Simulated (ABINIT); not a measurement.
# SrBi2O6 (P-31m) in ABINIT: reference runs

How does SrBi2O6 come out in PBE? The cell is run as given.

Everything below comes from runs of ABINIT 10.8.3 (patched build). Logs are shortened: lines on timing, memory, paths and dates and some standing lists are left out, and cuts for length are marked. The log counts tension as positive stress, the text compression.

## (1) The structure

The structure is trigonal, space group P-31m (No. 162). The conventional cell has a = 5.541 Å, b = 5.541 Å, c = 5.340 Å, α = 90.00°, β = 90.00°, γ = 120.00°. Around Bi (site symmetry 32) lie 6 O at 2.12 Å. Sr (site symmetry -3m) is surrounded by 6 O at 2.54 Å. Around O (site symmetry m) lie 2 Bi at 2.12 Å.

## (2) Single point, PBE

Input file run.abi:

```
# Pseudopotentials
pp_dirpath "./"
pseudos "Bi.GGA_PBE-JTH.xml, Sr.GGA_PBE-JTH.xml, O.GGA_PBE-JTH.xml"

# Structure
acell 3*1.0
rprim
    10.4702165661     0.0000000000     0.0000000000
    -5.2351082831     9.0674735294     0.0000000000
     0.0000000000     0.0000000000    10.0911375055
ntypat 3
znucl 83 38 8
natom 9
typat 1 1 2 3 3 3 3 3 3
xcart
     5.2351082836     3.0224911761     5.0455687528
    -0.0000000005     6.0449823532     5.0455687528
     0.0000000000     0.0000000000     0.0000000000
     3.2866009801     5.6925598817     7.3019470990
     3.8970146059     0.0000000000     7.3019470990
    -1.9485073030     3.3749136476     7.3019470990
     1.9485073030     3.3749136476     2.7891904065
    -3.2866009801     5.6925598817     2.7891904065
     6.5732019602     0.0000000000     2.7891904065

# Plane-wave basis
ecut 23.0
pawecutdg 45.0
pawxcdev 0

# k points
kptopt 1
ngkpt 6 6 5
nshiftk 1
shiftk 0.0 0.0 0.0

# Exchange and correlation
ixc 11

# Bands and occupations
nband 46
occopt 3
tsmear 0.05 eV

# SCF cycle
nstep 100
tolvrs 1.0e-9

# Output
iomode 3
prtwf 0
prteig 0
prtebands 0
enunit 1
prtden 1
prtvha 1
prtvclmb 1
prtpot 1
```

Potentials or basis: JTH PAW PBE v2.0.

Command:

```console
> abinit run.abi > log 2>&1
```

run.abo:

```text
.Version 10.8.3 of ABINIT
 Symmetries : space group P-3 1 m (#162); Bravais hP (primitive hexag.)
================================================================================
 Values of the parameters that define the memory need of the present run
     intxc =       0    ionmov =       0      iscf =      17    lmnmax =      18
     lnmax =       6     mgfft =      48  mpssoang =       3    mqgrid =    3048
     natom =       9  nloc_mem =       2    nspden =       1   nspinor =       1
    nsppol =       1      nsym =      12    n1xccc =       1    ntypat =       3
    occopt =       3   xclevel =       2
       mpw =        5071          nfft =      103680          nkpt =          27
 PAW method is used; the additional fine FFT grid is defined by:
   mgfftf=        64    nfftf =    262144
================================================================================
================================================================================

--------------------------------------------------------------------------------
------------- Echo of variables that govern the present computation ------------
--------------------------------------------------------------------------------
 -outvars: echo values of preprocessed input variables --------
            acell      1.0000000000E+00  1.0000000000E+00  1.0000000000E+00 Bohr
              amu      2.08980370E+02  8.76200000E+01  1.59994000E+01
             ecut      2.30000000E+01 Hartree
           enunit           1
              ixc          11
         kptrlatt        6    0    0      0    6    0      0    0    5
          kptrlen      5.04556875E+01
            natom           9
            nband          46
            ngfft          48      48      45
          ngfftdg          64      64      64
             nkpt          27
            nstep         100
             nsym          12
           ntypat           3
           occopt           3
        pawecutdg      4.50000000E+01 Hartree
         pawxcdev           0
        prtebands           0
           prteig           0
           prtpot           1
         prtvclmb           1
           prtvha           1
            prtwf           0
            rprim      1.0470216566E+01  0.0000000000E+00  0.0000000000E+00
                      -5.2351082831E+00  9.0674735294E+00  0.0000000000E+00
                       0.0000000000E+00  0.0000000000E+00  1.0091137506E+01
          spgroup         162
           tolvrs      1.00000000E-09
           tsmear      1.83746611E-03 Hartree
            typat      1  1  2  3  3  3  3  3  3
           useylm           1
[... 255 lines left out ...]
 -12.10045  -10.22800  -10.11472  -10.11472   -6.30059   -3.73337   -0.72895   -0.58658
  -0.58658    0.38911    0.38911    1.80474    2.14476    2.22632    2.22632    2.51331
   2.51331    2.87012    2.87012    2.90253    2.99260    2.99260    4.64223    6.62340
   9.83201   10.94874   10.94874   11.00655   12.28611   12.34632
 prteigrs : prtvol=0 or 1, do not print more k-points.

--- !EnergyTerms
iteration_state     : {dtset: 1, }
comment             : Components of total free energy in Hartree
kinetic             :  6.42648474823044E+01
hartree             :  8.45000120870470E+01
xc                  : -2.97398307074922E+01
Ewald energy        : -1.87478695718667E+02
psp_core            :  8.47228244213724E+00
local_psp           : -2.63164355923647E+02
PAW spherical_terms :  5.09163671500740E+01
internal            : -2.72229373188244E+02
'-kT*entropy'       : -2.75435615711022E-09
total_energy        : -2.72229373190999E+02
total_energy_eV     : -7.40773862140157E+03
...

--- !EnergyTermsDC
iteration_state     : {dtset: 1, }
comment             : '"Double-counting" decomposition of free energy'
band_energy         : -2.22572563965367E+01
Ewald energy        : -1.87478695718667E+02
psp_core            :  8.47228244213724E+00
xc_dc               : -7.85656730377561E+01
PAW spherical_terms :  7.59997950344282E+00
internal            : -2.72229363207380E+02
'-kT*entropy'       : -2.75435615711022E-09
total_energy_dc     : -2.72229363210134E+02
total_energy_dc_eV  : -7.40773834980841E+03
...

--- !EnergyTermsWithPAWCore
iteration_state     : {dtset: 1, }
comment             : 'Components of total free energy, including PAW core contributions'
Total energy        : -4.66929281653113E+04
Total energy DC     : -4.66929281553304E+04
Total energy (eV)   : -1.27057930326213E+06
Total energy DC (eV): -1.27057930299054E+06
...

 Cartesian components of stress tensor (hartree/bohr^3)
  sigma(1 1)= -1.97639877E-04  sigma(3 2)=  0.00000000E+00
  sigma(2 2)= -1.97639877E-04  sigma(3 1)=  0.00000000E+00
  sigma(3 3)= -1.16719846E-04  sigma(2 1)=  4.76726288E-14

-Cartesian components of stress tensor (GPa)         [Pressure=  5.0212E+00 GPa]
- sigma(1 1)= -5.81476594E+00  sigma(3 2)=  0.00000000E+00
- sigma(2 2)= -5.81476594E+00  sigma(3 1)=  0.00000000E+00
- sigma(3 3)= -3.43401643E+00  sigma(2 1)=  1.40257716E-09

== END DATASET(S) ==============================================================
================================================================================

 -outvars: echo values of variables after computation  --------
            acell      1.0000000000E+00  1.0000000000E+00  1.0000000000E+00 Bohr
           etotal     -2.7222936321E+02
            fcart     -0.0000000000E+00 -4.3394898641E-20  7.2280144832E-20
                      -0.0000000000E+00 -4.3394898611E-20  7.2280144833E-20
                      -0.0000000000E+00 -4.3394898953E-20  7.2280144832E-20
                       1.3135446311E-03  2.2751260390E-03  1.6080635139E-03
                      -2.6270892622E-03 -1.4486025495E-14  1.6080635139E-03
                       1.3135446311E-03 -2.2751260390E-03  1.6080635139E-03
                      -1.3135446311E-03 -2.2751260390E-03 -1.6080635139E-03
                      -1.3135446311E-03  2.2751260390E-03 -1.6080635139E-03
                       2.6270892622E-03  1.4486155545E-14 -1.6080635139E-03
            rprim      1.0470216566E+01  0.0000000000E+00  0.0000000000E+00
                      -5.2351082831E+00  9.0674735294E+00  0.0000000000E+00
                       0.0000000000E+00  0.0000000000E+00  1.0091137506E+01
           strten     -1.9763987714E-04 -1.9763987721E-04 -1.1671984615E-04
                       0.0000000000E+00  0.0000000000E+00  4.7672628848E-14
           xangst      2.7702999981E+00  1.5994334497E+00  2.6699999982E+00
                      -1.7639265999E-11  3.1988668993E+00  2.6699999982E+00
                       0.0000000000E+00  0.0000000000E+00  0.0000000000E+00
                       1.7391943388E+00  3.0123729591E+00  3.8640239974E+00
                       2.0622113186E+00 -3.8356607776E-28  3.8640239974E+00
                      -1.0311056593E+00  1.7859273899E+00  3.8640239974E+00
                       1.0311056593E+00  1.7859273899E+00  1.4759759990E+00
                      -1.7391943388E+00  3.0123729591E+00  1.4759759990E+00
                       3.4783886776E+00  3.2300301285E-28  1.4759759990E+00
             xred      6.6666666667E-01  3.3333333333E-01  5.0000000000E-01
                       3.3333333333E-01  6.6666666667E-01  5.0000000000E-01
                       0.0000000000E+00  0.0000000000E+00  0.0000000000E+00
                       6.2780000000E-01  6.2780000000E-01  7.2360000000E-01
                       3.7220000000E-01 -7.9937905062E-29  7.2360000000E-01
                       0.0000000000E+00  3.7220000000E-01  7.2360000000E-01
                       3.7220000000E-01  3.7220000000E-01  2.7640000000E-01
                       0.0000000000E+00  6.2780000000E-01  2.7640000000E-01
                       6.2780000000E-01  6.7316130579E-29  2.7640000000E-01
 Calculation completed.
```

Run time: 8.3 min. Hardware: 1 thread of Arm Neoverse V2, shared host; peak memory 0.35 GiB.

Results:

* Free energy: -7407.7383 eV
* Pressure: 5.0 GPa
* Largest force: 0.158 eV/Å
* Band gap on the k mesh: 1.42 eV, indirect (least direct gap 1.65 eV)
* Valence electrons inside the program's atomic spheres: Bi 12.21; Sr 7.28; O 4.52

Forces on the atoms (eV/Å):
```
Bi   0.000  0.000  0.000
Bi   0.000  0.000  0.000
Sr   0.000  0.000  0.000
O    0.068  0.117  0.083
O   -0.135  0.000  0.083
O    0.068 -0.117  0.083
O   -0.068 -0.117 -0.083
O   -0.068  0.117 -0.083
O    0.135  0.000 -0.083
```

Stress tensor (GPa, compression positive):
```
5.81 0.00 0.00
0.00 5.81 0.00
0.00 0.00 3.43
```

Levels at points of the mesh, in eV from the valence-band top:
```
           k point  band 35  band 36  band 37  band 38  band 39  band 40  band 41  band 42
(0.00, 0.00, 0.00)    -0.35    -0.32    -0.23    -0.23     1.42     3.40     6.61     7.72
(0.50, 0.00, 0.00)    -0.40    -0.36    -0.16    -0.14     2.88     3.05     6.75     7.38
```

Caveat: spin-orbit coupling is left out, which as a rule narrows the gap of such compounds by several tenths of an eV; an odd mesh through Γ misses points on the zone boundary, where band edges often lie.
